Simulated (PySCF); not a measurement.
# Cyclobutene (C₄H₆): geometry, NMR shifts, spin-spin couplings, electronic excitations and core binding energies

What NMR shifts, spin-spin couplings, electronic excitations and core binding energies should Cyclobutene (C₄H₆) (`C1=CCC1`) show?

The runs use PySCF 2.14.0, with density-fitted response routines of our own; the level of theory stands in each step. All values are computed, except where a source is named. Atoms are numbered from 0 throughout.

### 1 The molecule as given

10 atoms, charge 0, multiplicity 1; geometry from: MMFF94s. The atoms were then displaced at random by about 0.03 Å, so the start is not that level's minimum.

Bonds of the start (Å): C0–C1 1.45, C1–C2 1.53, C2–C3 1.67, C3–C0 1.42, C0–H4 1.03, C1–H5 1.11, C2–H6 1.07, C2–H7 1.02, C3–H8 1.04, C3–H9 1.13.

### 2 Relaxing the molecule at PBE0-D3(BJ)/def2-SVP

What the job is given:

```
{"job": {"xc": "PBE0", "basis": "def2-SVP", "d3": "d3bj", "grid": 1, "shake": 0.03, "kind": "geom"}, "charge": 0, "multiplicity": 1}
C      1.162160     0.238490    -0.060530
C      0.020350     1.114260    -0.214550
C     -1.024730     0.009190    -0.015740
C      0.354530    -0.908520     0.154390
H      2.166830     0.448440    -0.147650
H     -0.089680     2.204670    -0.409190
H     -1.558530     0.093640     0.908060
H     -1.564800    -0.205790    -0.856180
H      0.318600    -1.684700    -0.537280
H      0.339930    -1.386440     1.183090
```

The run is started by

```console
$ OMP_NUM_THREADS=1 python probes_run.py task.json out
```

This one command runs all jobs of the session in turn.

**Question.** This job is followed by: GIAO PBE0/pcSseg-1 NMR shielding, non-relativistic, gas phase; B3LYP/pcJ-1 indirect spin-spin coupling, non-relativistic, gas phase; TDDFT wB97X-D/def2-SVPD, vertical, gas phase, core orbitals frozen in the response; GIAO WP04/pcSseg-2 NMR shielding, non-relativistic, gas phase; delta-SCF UKS SCAN, pcX-2 on the ionised atom, pcseg-1 elsewhere, spin-free X2C. What will the session give for the following? point group; rotational constants (main isotopes); 13C shifts against TMS (PBE0/pcSseg-1, means over atoms taken as alike); 1H shifts against TMS (PBE0/pcSseg-1, means over atoms taken as alike); surface potential, 1st and 99th percentile; largest coupling of the table (B3LYP/pcJ-1); lowest singlet (wB97X-D/def2-SVPD); lowest triplet; vertical ionisation energy (ΔSCF); C1s binding energies, SCAN/pcX-2; range of the shift of C2.

**Answer**, as computed:

| quantity | value |
| --- | --- |
| point group | C2v |
| rotational constants (main isotopes) | 12.98, 12.33, 6.88 GHz |
| 13C shifts against TMS (PBE0/pcSseg-1, means over atoms taken as alike) | 146.7, 33.5 ppm |
| 1H shifts against TMS (PBE0/pcSseg-1, means over atoms taken as alike) | 6.26, 2.62 ppm |
| surface potential, 1st and 99th percentile | -0.68 V and 0.71 V |
| largest coupling of the table (B3LYP/pcJ-1) | 1J(C,H) C0–H4, 177.9 Hz |
| lowest singlet (wB97X-D/def2-SVPD) | 7.19 eV (173 nm), f = 0.224 |
| lowest triplet | 4.36 eV |
| vertical ionisation energy (ΔSCF) | 9.42 eV |
| C1s binding energies, SCAN/pcX-2 | C2 290.71, C0 290.25 eV |
| range of the shift of C2 | 33.5 to 36.1 ppm |

In words: The most deshielded carbon is C0, C1 (mean) (alkene CH), at 146.7 ppm: an sp2 carbon of a C=C bond. At PBE0/pcSseg-1: Shielding is most anisotropic at C0, C1 (span 219 ppm, paramagnetic term -216 ppm). Couplings across rotatable bonds belong to this one conformer; where others are populated, the observed values are averages. At wB97X-D/def2-SVPD, the highest states lie near or above the ionisation energy, where they hang on the basis. ΔSCF puts the ionisation energy at 9.42 eV, 0.42 eV above −ε(HOMO). The dipole moment, 0.15 D, compares with 0.13 D measured. Across the 2 runs the shift of C2 (with its like atoms) moves most, between 33.5 (PBE0/pcSseg-1) and 36.1 ppm (WP04/pcSseg-2).

**Sources of the measured values.**

From NIST CCCBDB Release 22 (SRD 101), experimental dipoles, for the gas: dipole moment 0.132 D.

Timing: 6 timed runs behind this (inputs of 10 atoms) needed 6.9 to 19 s of wall time each (median 12 s), on one thread of Arm Neoverse V1. Of these: PBE0/pcSseg-1 NMR shielding, 6.9 s; B3LYP/pcJ-1 indirect spin-spin coupling, 8 s; WP04/pcSseg-2 NMR shielding, 15 s; TDDFT wB97X-D/def2-SVPD, 16 s; PBE0-D3(BJ)/def2-SVP geometry optimisation, 19 s. This isn't a like-for-like benchmark. The hosts were shared, so the times are rough.
